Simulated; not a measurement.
**Straining TiOs**

All numbers below come from an electronic-structure code, DFT PBEsol, scalar-relativistic, plane waves, PAW. Settings: 420 eV cutoff, 18×18×18 k-mesh, Gaussian smearing of 0.10 eV, no spin polarisation.

Starting point, cell and atoms relaxed:

```xyz
2
Lattice="3.0621 0.0000 0.0000 0.0000 3.0621 0.0000 0.0000 0.0000 3.0621" Properties=species:S:1:pos:R:3 pbc="T T T"
Ti    1.5310    1.5310    1.5310
Os    0.0000    0.0000    0.0000
```

Deformation: c alone is stretched, the rest of the cell is held and the atoms relax, all within the symmetry that the strain leaves. Energies are extrapolated to zero smearing.

Spin–orbit coupling is left out, which can shift energies with elements as heavy as these.

```
strain (%)  ΔE (meV/atom) a (Å) b (Å) c (Å)
      -3.0           21.0  3.062  3.062  2.970
      -2.0            9.0  3.062  3.062  3.001
      -1.0            2.2  3.062  3.062  3.031
      +0.0            0.0  3.062  3.062  3.062
      +1.0            2.2  3.062  3.062  3.093
      +2.0            8.5  3.062  3.062  3.123
      +3.0           18.6  3.062  3.062  3.154
```

Problem. What stiffness (1/V) d²E/dε² at zero strain does a cubic fit over all points give?

Solution. A cubic fit gives (1/V) d²E/dε² = 491 GPa at zero strain (the elastic constant along c at held a and b).

Timing: 7 of the runs behind this (PBEsol single point; inputs of 2 atoms) took 7.3 to 19 s of wall time each (median 13 s), on one thread of AMD EPYC 7R43 (Zen 3). Launch command: `dft run input.yaml --threads 1 --pin off --max-ram 2560MiB --backend cpu --events-out ev --progress --plain --runs-dir out`. The hosts were shared, and the program was a development build.
